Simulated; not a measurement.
**Calculated with an electronic-structure code: YbIn$_{5}$Rh, settings compared**

The input file (plane waves):

```yaml
crystal:
  lattice:
    - [4.62208546, 0.0, 0.0]
    - [0.0, 4.62208546, 0.0]
    - [0.0, 0.0, 7.48554143]
  atoms:
    - { symbol: In, position: [0.5, 0.5, 0.0] }
    - { symbol: Yb, position: [0.0, 0.0, 0.0] }
    - { symbol: Rh, position: [0.0, 0.0, 0.5] }
    - { symbol: In, position: [0.5, 0.0, 0.30078] }
    - { symbol: In, position: [0.0, 0.5, 0.30078] }
    - { symbol: In, position: [0.5, 0.0, 0.69922] }
    - { symbol: In, position: [0.0, 0.5, 0.69922] }
kpoints:
  mp_grid: { grid: [4, 4, 3], shift: [0, 0, 0] }
magnetization:
  spin_polarized: true
scf:
  occupations: { method: fermi_dirac }
hamiltonian:
  pseudopotentials: { kind: paw }
  xc: pbe
basis:
  ecutwfc: 420
output:
  forces: true
  stress: true
  eigenvalues: true
```

Launch command:

```bash
dft run input.yaml --threads 1 --pin off --max-ram 2560MiB --backend cpu --events-out ev --progress --plain --runs-dir out
```

Origin of the cell: a database entry, scaled a little.

The smearing width isn't typed, so it takes its default of 0.1 eV.

Output of this run (shortened):

```
Pseudopotentials: kind: paw
Pseudopotential: In, paw, valence charge 13, recommended cutoff 420 eV (normal), In.paw
Pseudopotential: Yb, paw, valence charge 24, recommended cutoff 420 eV (normal), Yb.paw
Pseudopotential: Rh, paw, valence charge 17, recommended cutoff 420 eV (normal), Rh.paw
Functional definition: PBE
  exchange = pbe_x(kappa = kappa, mu = beta*pi^2/3)
  correlation = pbe_c(beta = beta)
Crystal: 7 atoms, lattice volume = 159.919 Å³
Basis set: ecut = 420 eV, 3153 PW (Γ), exchange–correlation on 64×64×108 points (8 copies of the dense FFT grid, shifted against one another)
Bands: 64, of which v1, the nominal top of the filled ones, is band 53 counted from 1 (52 counted from 0)
Symmetry: 16 space group operations
Space group: P4/mmm (ITA 123), of the structure as read, at distance tolerance 5.4e-5 Å
[… 7 lines left out …]
Initial density: superposition of atomic densities (chi_scale 0.1, normalization cell, long waves kept (reshape's long-wave potential 0.14 eV rms))
Functional: x = pbe(κ = 0.804, μ = 0.219515), c = pbe(β = 0.066725)
SCF iter   1: F=—  HF=-48194.278398 eV  Δρ=6.27e-2  dr2=6.12e1  dr2_m=0.00e0  M=0.000 μB ∫|m|=0.000 μB  defer=1
SCF iter   2: F=—  HF=-48190.843711 eV  Δρ=6.67e-2  dr2=2.76e1  dr2_m=0.00e0  M=0.000 μB ∫|m|=0.000 μB  defer=15
SCF iter   3: F=—  HF=-48191.565630 eV  Δρ=2.71e-2  dr2=6.73e0  dr2_m=0.00e0  M=0.000 μB ∫|m|=0.000 μB  defer=16
SCF iter   4: F=—  HF=-48190.745916 eV  Δρ=2.23e-2  dr2=4.92e0  dr2_m=0.00e0  M=0.000 μB ∫|m|=0.000 μB  defer=16
SCF iter   5: F=—  HF=-48190.028956 eV  Δρ=1.24e-2  dr2=1.82e0  dr2_m=0.00e0  M=0.000 μB ∫|m|=0.000 μB  defer=23
[… 24 lines left out …]
SCF iter  30: F=—  HF=-48189.785125 eV  Δρ=6.10e-4  dr2=2.70e-3  dr2_m=0.00e0  M=0.000 μB ∫|m|=0.000 μB  defer=22
SCF iter  31: F=—  HF=-48189.784992 eV  Δρ=1.48e-4  dr2=1.40e-4  dr2_m=0.00e0  M=0.000 μB ∫|m|=0.000 μB  defer=22
SCF iter  32: F=—  HF=-48189.784985 eV  Δρ=7.40e-5  dr2=3.73e-5  dr2_m=0.00e0  M=0.000 μB ∫|m|=0.000 μB  defer=22
SCF iter  33: F=—  HF=-48189.784972 eV  Δρ=8.88e-6  dr2=4.69e-7  dr2_m=0.00e0  M=0.000 μB ∫|m|=0.000 μB  defer=22
SCF iter  34: F=-48189.784972 eV  HF=-48189.784972 eV  Δρ=3.46e-6  dr2=9.44e-8  dr2_m=0.00e0  M=0.000 μB ∫|m|=0.000 μB
SCF 1 converged in 34 iterations: F = -48189.784972 eV  dr2 = 9.44e-8
SCF converged after 34 iterations
Magnetization: 0.0000 μB (53.0000 up, 53.0000 down)
Absolute magnetization: 0.0000 μB (∫|ρ↑−ρ↓|)
Spin contamination: 0.0000 ħ² per cell (⟨S²⟩ above its minimum at these occupations)
Per-site moments (μB) at R_I (Å): [(0.0, 1.330923), (0.0, 1.330923), (0.0, 1.134548), (0.0, 1.134548), (0.0, 1.134548), (0.0, 1.134548), (0.0, 1.134548)]
Free energy (F): -48189.784972 eV
Harris-Foulkes:  -48189.784972 eV  (|F-HF|=3.85e-8)
Internal energy: -48189.656023 eV  (E = F + TS)
E sigma→0 (E₀):  -48189.720498 eV
Entropy (-TS):   -0.128948 eV (-18.421 meV/atom)
Fermi energy:    12.878843 eV
--- Per-component energies (eV) ---
  E_band       = -138.789619
  E_kinetic    = 2152.905192
  E_local      = -13655.472103  (includes V_loc(G=0)·N_el)
  E_nonlocal   = 2730.137488
  E_hartree    = 5639.973743
  E_xc         = -1468.488714
  E_vxc        = -987.377757  (∫ρ·V_xc dr)
  E_paw        = -31707.624208  (= ΣΔE_a)
  E_vpaw       = -1658.912080  (= ΣTr[D̂ρ^β])
  E_aug_tail   = 0.001001  (compensation charges beyond the density's cutoff)
  E_ewald      = -11881.088424
  E_smearing   = -0.128948  (= −TS)
  Σ components = -48189.784972   (vs F -48189.784972, Δ=0.00e0)
[… 3 lines left out …]
  atom   3  Rh    -0.000000     0.000000     0.000000
  atom   4  In     0.000000     0.000000    -0.132621
  atom   5  In     0.000000     0.000000    -0.132621
  atom   6  In     0.000000     0.000000     0.132621
  atom   7  In     0.000000     0.000000     0.132621
  max |Σ_I F_I| component: 0.0 eV/Å
--- Stress (GPa, compression-positive) ---
        2.057919       0.000000       0.000000
        0.000000       2.057919       0.000000
        0.000000       0.000000       2.092171
  P = ⅓ Tr σ = 2.0693 GPa (20.693 kbar)
```

The same input was run again with these changes:

1. `basis.ecutwfc` 420 → "800 eV"; `scf.occupations.method` fermi_dirac → cold; `scf.occupations.width` default → 0.01; `hamiltonian.hubbard` default → { sites: [{ species: Rh, l: d, u_eff: 4.0 }], double_counting: amf }
2. `basis.ecutrho_ratio` default → 9
3. `basis.ecutwfc` 420 → "200 eV"; `basis.xc_grid` default → 2

```tsv
run	end	SCF iterations	P (GPa)	max force component (eV/Å)	moment (μB)	ΔE(σ→0) (meV/atom)
base	converged	34	2.07	0.133	0.00	0
1	converged	39	2.01	0.122	0.00	–
2	converged	33	2.07	0.133	0.00	0.01
3	converged	15	4.71	0.596	0.00	8533.66
```

Energies are compared only where functional, datasets, charge and starting cell are the same.

Not properties of the system: run 3 (too coarse or loose: `basis.ecutwfc` = "200 eV").

Caveats of the base run: f shells without a U or exact exchange are poorly placed; no moments, though an odd count or open d shells may carry them; no spin-orbit coupling, though heavy elements are present; spin is on but no moment was typed; the k mesh is coarse if the cell is a metal.

Run 3: the cutoff lies below the datasets' advice.

Time of the base run: 41 s on 1 thread of Arm Neoverse V1 (shared host), peak memory 0.58 GiB, from the program's own first density.
